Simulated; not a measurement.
**CaF2 (Fluorite) under changes of volume**

One of the cells (13.579 Å³/atom); the others are scaled copies at fixed shape and fractional positions:

```xyz
3
Lattice="0.0000 2.7310 2.7310 2.7310 0.0000 2.7310 2.7310 2.7310 0.0000" Properties=species:S:1:pos:R:3 pbc="T T T"
Ca    0.0000    0.0000    0.0000
F     4.0965    4.0965    4.0965
F     1.3655    1.3655    1.3655
```

* Program: an electronic-structure code
* Functional: PBE
* Potentials or basis: all-electron LAPW, scalar-relativistic
* Cutoff: 260 eV (chosen from the basis error)
* Basis error allowed: 0.001 eV/atom
* k mesh: 8 × 8 × 8
* Occupations: fermi-dirac, width 0.05 eV
* Spin: no spin polarisation

```tsv
volume (Å³/atom)	energy over the lowest point (meV/atom)	pressure (GPa)	gap on the mesh (eV)
12.764	28.18	8.3	7.67
13.036	16.00	6.1	7.54
13.308	?	?	?
13.579	2.26	2.2	7.29
13.851	0.00	0.5	7.18
14.122	0.39	-1.0	7.06
14.394	3.17	-2.3	6.95
```

Question: What does the run at 13.308 Å³/atom give?

Answer: Energy over the lowest point 7.48 meV/atom; pressure 4.0 GPa; gap on the mesh 7.41 eV.

Worked out: A Birch-Murnaghan fit of order 3 (a polynomial in V^(-2/3)) to the other rows has its minimum at 13.94 Å³/atom with B0 = V·E''(V) = 78 GPa and B' = 4.4. It gives 7.48 meV/atom at 13.308 Å³/atom, against the run's 7.48, and -dE/dV = 4.0 GPa, against 4.0. A straight line through the other rows of the gap, of slope -5.99 eV per unit of ln V, gives 7.42 eV, against the run's 7.41.

Energies are extrapolated to zero smearing.

A mesh can miss the band edges.

Cost: 7 timed runs behind this (PBE single point; inputs of 3 atoms) took 4.5 to 4.6 s of wall time each (median 4.5 s), on 2 threads of Arm Neoverse V1. Launch command: `dft run input.yaml --threads 2 --pin off --max-ram 6144MiB --backend cpu --events-out ev --progress --plain --runs-dir out`. The hosts were shared, and the program was a development build.
